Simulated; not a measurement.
Hf2S under strain

Method: DFT PBE, scalar-relativistic, plane waves, PAW. (420 eV cutoff, 12×12×4 k-mesh, Gaussian smearing of 0.10 eV, no spin polarisation)

Starting point, cell and atoms relaxed:

```yaml
crystal:
  lattice:
    - [3.38818, 0.00000, 0.00000]
    - [-1.69409, 2.93425, 0.00000]
    - [0.00000, 0.00000, 11.80504]
  atoms:
    - { symbol: Hf, position: [0.66667, 0.33333, 0.89940] }
    - { symbol: Hf, position: [0.33333, 0.66667, 0.39940] }
    - { symbol: Hf, position: [0.66667, 0.33333, 0.60060] }
    - { symbol: Hf, position: [0.33333, 0.66667, 0.10060] }
    - { symbol: S, position: [0.00000, 0.00000, 0.75000] }
    - { symbol: S, position: [0.00000, 0.00000, 0.25000] }
```

Deformation: shear that moves c along a by the strain times its height over the a-b plane, the cell held and the atoms relaxed, all within the symmetry that the strain leaves. Energies are extrapolated to zero smearing.

Spin–orbit coupling is left out, which can shift energies with elements as heavy as these.

```csv
strain (%),ΔE (meV/atom),a (Å),b (Å),c (Å)
+0.0,0.0,3.388,3.388,11.805
+1.5,1.4,3.388,3.388,11.806
+3.0,5.4,3.388,3.388,11.810
+4.5,12.1,3.388,3.388,11.817
+6.0,21.3,3.388,3.388,11.826
+9.0,46.9,3.388,3.388,11.853
```

Task: What stiffness (1/V) d²E/dε² at zero strain does a cubic fit over all points give?

Result: A cubic fit gives (1/V) d²E/dε² = 102 GPa at zero strain (the shear constant for this plane and direction).

Wall times with 6 atoms in the input, where recorded: PBE single point, 28 s on one thread of AMD EPYC 7R43 (Zen 3); PBE relaxation (5 runs), 3.1 to 4.8 min each on one thread of Arm Neoverse V2. Launch command: `dft run input.yaml --threads 1 --pin off --max-ram 2560MiB --backend cpu --events-out ev --progress --plain --runs-dir out`. The times give a sense of scale, and aren't a controlled comparison. The hosts were shared with other jobs. The program was a development build.
